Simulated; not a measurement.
This script drives the DFT code, driven from Python.

`optics_nbtlo3.py`:
```python
"""Independent-particle optical spectrum of NbTlO3."""

import warnings

import dft as az
import numpy as np


def main() -> None:
    warnings.simplefilter("ignore", az.DeckWarning)

    structure = (
        az.Lattice.cubic(4.108551)
        .space_group(221)
        .atom("Nb", (0.5, 0.5, 0.5))
        .atom("Tl", (0.0, 0.0, 0.0))
        .atom("O", (0.5, 0.5, 0.0))
    )

    setup = structure.calculation()
    setup = setup.basis(21 * az.Ha)
    setup = setup.occupations("fixed").kpoints(4, 4, 4, center="gamma")
    setup = setup.functional("pbesol")
    setup = setup.optics(energy_step=0.05, nscf_kmesh=(6, 6, 6), broadening_width=0.05)
    out = setup.run(threads=1, backend="cpu")
    spectra = out.optics()
    energy, filling = np.asarray(spectra.photon_energy_ev), spectra.band_filling
    gapped = filling.kind == "insulating"
    eps1 = np.asarray(filling.eps1 if gapped else filling.eps1_interband)[:3].mean(axis=0)
    eps2 = np.asarray(filling.eps2 if gapped else filling.eps2_interband)[:3].mean(axis=0)
    print("filling:", filling.kind, "- valid up to", round(spectra.valid_up_to_ev, 2), "eV,", spectra.n_bands, "bands")
    top = min(12, spectra.valid_up_to_ev)
    # mean of xx, yy and zz; between bands only where the bands are partly filled
    print("E (eV)    eps1      eps2")
    for e in np.arange(0.5, top + 0.01, 0.5):
        print(f"{e:5.1f} {np.interp(e, energy, eps1):9.3f} {np.interp(e, energy, eps2):9.3f}")
    if gapped:
        print("eps_inf, bands beyond those summed included:", np.round(filling.eps_inf[:3], 3))
    print("f-sum electrons:", np.round(filling.get("f_sum_n_eff"), 3))


if __name__ == "__main__":
    main()
```

It is started by `python optics_nbtlo3.py`. Estimate its wall time and peak memory on 1 thread of Arm Neoverse V1 (shared host).

It took about 40 s, with a peak of 0.7 GiB, for 1 run of the engine.

```console
$ python optics_nbtlo3.py
filling: insulating - valid up to 3.22 eV, 27 bands
E (eV)    eps1      eps2
  0.5     8.243     0.216
  1.0     8.583     0.497
  1.5     9.367     0.827
  2.0    11.474     1.451
  2.5    11.825     8.449
  3.0     5.222     7.571
eps_inf, bands beyond those summed included: [9.693 9.693 9.693]
f-sum electrons: [10.985 10.985 10.985]
```

Notes:
- Spin is left out of this run.
- Spin-orbit coupling, which matters for elements this heavy, is left out.
- The structure comes from a database of computed cells and needn't be a stable or known phase.
- Independent-particle spectra on Kohn-Sham bands hold no excitons, and semilocal gaps are too small.

(Lines on the test bed's own set-up are left out of the output.)
